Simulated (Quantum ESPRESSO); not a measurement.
## PrBi under changes of volume

One of the cells (32.251 Å³/atom); the others are scaled copies at fixed shape and fractional positions:

```
Bi Pr
1.0
     4.01042    0.00000    0.00000
     0.00000    4.01042    0.00000
     0.00000    0.00000    4.01042
Bi Pr
1 1
Direct
  0.00000 0.00000 0.00000
  0.50000 0.50000 0.50000
```

Measurements of this composition are mostly on another form, of space group No. 225.

* Program: Quantum ESPRESSO 7.5
* Functional: PBE
* Potentials or basis: SSSP 1.3 efficiency PBE
* Cutoff: 748 eV
* Density cutoff: 5987 eV
* k mesh: 7 × 7 × 7
* Occupations: fermi-dirac, width 0.05 eV
* Spin: collinear spin, ferromagnetic start
* Starting moments: [0.0, 2.0] μB

```csv
volume (Å³/atom),energy over the lowest point (meV/atom),pressure (GPa)
30.316,?,?
30.961,0.24,0.6
31.606,0.00,-0.4
32.251,3.21,-1.2
32.896,9.51,-1.9
33.541,18.54,-2.5
34.186,30.01,-3.1
```

Question: What does the run at 30.316 Å³/atom give?

Answer: Energy over the lowest point 4.36 meV/atom; pressure 1.6 GPa.

Worked out: A Birch-Murnaghan fit of order 3 (a polynomial in V^(-2/3)) to the other rows has its minimum at 31.32 Å³/atom with B0 = V·E''(V) = 44 GPa and B' = 4.7. It gives 4.37 meV/atom at 30.316 Å³/atom, against the run's 4.36, and -dE/dV = 1.5 GPa, against 1.6.

Energies are extrapolated to zero smearing.

Caveats: the magnetic or orbital state may not be the lowest; without U or exact exchange the f levels are misplaced, which can close gaps and shift moments and volumes.

Timing: 7 timed runs behind this (PBE single point; inputs of 2 atoms) needed 67 to 75 s of wall time each (median 70 s), on one thread of AMD EPYC 9R45 (Zen 5). Launch command: `OMP_NUM_THREADS=1 pw.x -in pw.in > pw.out`. The hosts were shared with other jobs.
